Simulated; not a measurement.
Crystal: KNi2S2.

```xyz
5
Lattice="-1.8955 1.8955 6.4145 1.8955 -1.8955 6.4145 1.8955 1.8955 -6.4145" Properties=species:S:1:pos:R:3 pbc="T T T"
Ni    1.8955    0.0000    3.2073
Ni    0.0000    1.8955    3.2073
K     0.0000    0.0000    0.0000
S     0.0000    0.0000    8.2106
S     0.0000    0.0000    4.6184
```

```yaml
Program: an electronic-structure code
Task: relaxation of cell and atoms
Functional: r2SCAN
Potentials_or_basis: built-in PAW
Cutoff: "500 eV (not typed: the program's choice for these potentials)"
k_mesh: 10 × 10 × 10
Occupations: fermi-dirac, width 0.05 eV
Spin: collinear spin, ferromagnetic start
Starting_moments: "[1.0, 1.0, 0.0, 0.0, 0.0] μB"
```

At the start: volume 18.44 Å³/atom.

Problem. How do energy, volume and symmetry change on relaxing?

Solution. It ends after 5 steps and the volume is 18.06 Å³/atom (-2.0 %); space group I4/mmm (No. 139, to 0.05 Å); moment 2.78 μB per cell.

Step by step:
| step | energy change (eV) | largest force (eV/Å) | volume (Å³) |
| --- | --- | --- | --- |
| 1 | 0.0000 | 1.3309 | 92.19 |
| 2 | -0.1570 | 0.4603 | 93.33 |
| 3 | -0.1944 | 0.0780 | 90.83 |
| 4 | -0.1956 | 0.0004 | 90.32 |
| 5 | -0.1950 | 0.0005 | 90.32 |

Final structure:
```xyz
5
Lattice="-1.8535 1.8535 6.5728 1.8535 -1.8535 6.5728 1.8535 1.8535 -6.5728" Properties=species:S:1:pos:R:3 pbc="T T T"
Ni    1.8535    0.0000    3.2864
Ni    0.0000    1.8535    3.2864
K     0.0000    0.0000    0.0000
S     0.0000    0.0000    8.5283
S     0.0000    0.0000    4.6172
```

Caveat: the magnetic or orbital state may not be the lowest; the plane-wave basis is chosen anew once the cell has moved, so the energies of steps on either side of that aren't comparable; the PAW data sets come from PBE, with cores solved anew for the run's functional, which leaves a small shift of forces and pressure.

The r2SCAN cell relaxation behind this (5 atoms in its input) needed 5.5 min of wall time on 2 threads of Intel Xeon Platinum 8488C (Sapphire Rapids), with a peak memory of 1.2 GiB. Command: `dft run input.yaml --threads 2 --pin off --max-ram 5632MiB --backend cpu --events-out ev --progress --plain --runs-dir out`. The host was shared, and the program was a development build.
